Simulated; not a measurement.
## BaBiO₃: field gradients at two levels of theory

Cell: a COD entry whose atoms were relaxed with PBE, the cell held.

```
Ba Bi O
1.0
     5.31028   -3.06610    0.00000
     5.31028    3.06610    0.00000
    -3.58183    0.00000    5.04236
Ba Bi O
2 2 6
Direct
  0.24928 0.24928 0.74106
  0.75072 0.75072 0.25894
  0.00000 0.00000 0.00000
  0.50000 0.50000 0.50000
  0.25930 0.25930 0.17855
  0.74070 0.74070 0.82145
  0.69866 0.21143 0.69488
  0.78857 0.30134 0.30512
  0.30134 0.78857 0.30512
  0.21143 0.69866 0.69488
```

Atoms are numbered from 1 in the order listed; like atoms form one site, named after its first atom.

First run. All values are calculated (DFT, PBE, plane waves and PAW, scalar-relativistic, 420 eV cutoff, Γ-centred 9×9×9 k-points, Fermi–Dirac smearing 0.05 eV), not measured.

```tsv
site	atom	V_zz (10²¹ V/m²)	η
Ba	1	-7.39	0.63
Bi3	3	-1.86	0.26
Bi4	4	-1.62	0.03
O5	5	10.84	0.05
O7	7	10.76	0.02
```

Second run. The same atoms and settings, except that the functional is LDA.

**Question.** What does the second run give?

**Answer.** 

```tsv
site	atom	V_zz	η	change of V_zz
Ba	1	-7.49	0.61	-0.10
Bi3	3	-1.96	0.30	-0.10
Bi4	4	-1.63	0.03	-0.01
O5	5	10.67	0.06	-0.17
O7	7	10.59	0.02	-0.17
```

The largest change of V_zz is on O5, from 10.84 to 10.67. In per cent, |V_zz| changes by +1 on Ba, +1 to +5 on Bi, -2 on O (all sites that start above 0.5).

Spin–orbit coupling is left out, which by the program's warning shifts gradients at and beside heavy atoms such as Bi by some per cent, and by up to a factor of two.
For the first run: At this cell the principal stresses reach 5 GPa in size with PBE, which can matter for small gradients. With a gap of 0.18 eV under a smearing of 0.05 eV the band edges are partly filled, so small gradients can hang on the smearing and the k-mesh.
For the second run: With a gap of 0.14 eV under a smearing of 0.05 eV the band edges are partly filled, so small gradients can hang on the smearing and the k-mesh.

Cost: of two timed runs behind this (inputs of 10 atoms), the shorter took 13 s of wall time and the longer 51 s, on 4 threads of AMD EPYC 9R45 (Zen 5). Launch command: `dft run input.yaml --threads 4 --pin off --max-ram 8192MiB --backend cpu --events-out ev --progress --plain --runs-dir out`. The hosts were shared, so the times are rough. The program was a development build.
